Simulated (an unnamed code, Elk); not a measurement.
## Volume dependence in AgI by APW+lo

```
Ag I
1.0
     0.00000    3.23650    3.23650
     3.23650    0.00000    3.23650
     3.23650    3.23650    0.00000
Ag I
1 1
Direct
  0.00000 0.00000 0.00000
  0.75000 0.75000 0.75000
```

Atom numbers follow the list: Ag1, I2.

The cell is COD entry 9008829, as deposited and not checked against the literature; nothing was relaxed. It differs from other determinations.

No spin–orbit coupling, which matters for the heavy atoms here.

Computed with DFT, PBE, all-electron APW+lo, Dirac cores, scalar-relativistic bands in Elk 11.2.3 with local patches.

The runs use a Γ-centred 7×7×7 k mesh, Fermi–Dirac smearing of 0.0136 eV, R·Kmax = 8 on the mean sphere radius, lmax = 10, no spin polarisation; the unnamed code's LAPW agrees with Elk's plain run of this crystal within 0.15 eV in the gap (where the two part, Elk's levels and gaps are left out).

Sphere radii are held at Ag 2.44, I 2.44 bohr in all runs.

```
               run  gap on the k mesh (eV)  sphere charge Ag1 (e)  sphere charge I2 (e)
V/V(cell) = 0.9405                    1.33                 45.616                50.473
  V/V(cell) = 0.97                    1.33                 45.593                50.459
     V/V(cell) = 1                    1.33                 45.573                50.447
  V/V(cell) = 1.03                    1.33                 45.554                50.435
  V/V(cell) = 1.06                    1.33                 45.538                50.426
```

Wall times with 2 atoms in the input: unnamed code, 31 s, on one thread of Arm Neoverse N1 or Intel Xeon Platinum 8259CL (Skylake/Cascade Lake), where recorded. Time covers all that its run computed. Some hosts were shared with other jobs. The unnamed code was a development build.
